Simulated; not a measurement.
# NiPt: equation of state with LDA

The system is NiPt.

```xyz
2
Lattice="2.7099 0.0000 0.0000 0.0000 2.7099 0.0000 0.0000 0.0000 3.5783" Properties=species:S:1:pos:R:3 pbc="T T T"
Pt    0.0000    0.0000    0.0000
Ni    1.3550    1.3550    1.7892
```

The cell comes from a database or a generator and needn't be the stable form of this composition.

* Program: an electronic-structure code
* Task: equation of state
* Functional: LDA
* Potentials or basis: all-electron LAPW, scalar-relativistic
* Basis error allowed: 0.001 eV/atom
* k mesh: 10 × 10 × 8
* Occupations: fermi-dirac, width 0.05 eV
* Spin: collinear spin, ferromagnetic start
* Starting moments: [0.0, 1.0] μB

```json
{
  "Equilibrium volume": "12.49 Å³/atom",
  "Bulk modulus at fixed shape and positions": "260 GPa",
  "Pressure derivative of the bulk modulus": "4.3 (rough: it moves with the points fitted)"
}
```

Energy against volume, from the lowest point:
| volume (Å³/atom) | energy (meV/atom) |
| --- | --- |
| 12.351 | 0.09 |
| 12.614 | 0.00 |
| 12.876 | 8.30 |
| 13.139 | 24.24 |
| 13.402 | 47.04 |
| 13.665 | 75.92 |
| 13.928 | 110.16 |

All runs of the series together: 7.7 min on 2 threads of Arm Neoverse V1 (shared host).

Caveat: the cell was scaled at fixed shape and fractional positions, which overstates the stiffness of a crystal with free parameters, most of all of layers and chains. The run has no spin-orbit coupling, so splittings on Pt are missing.
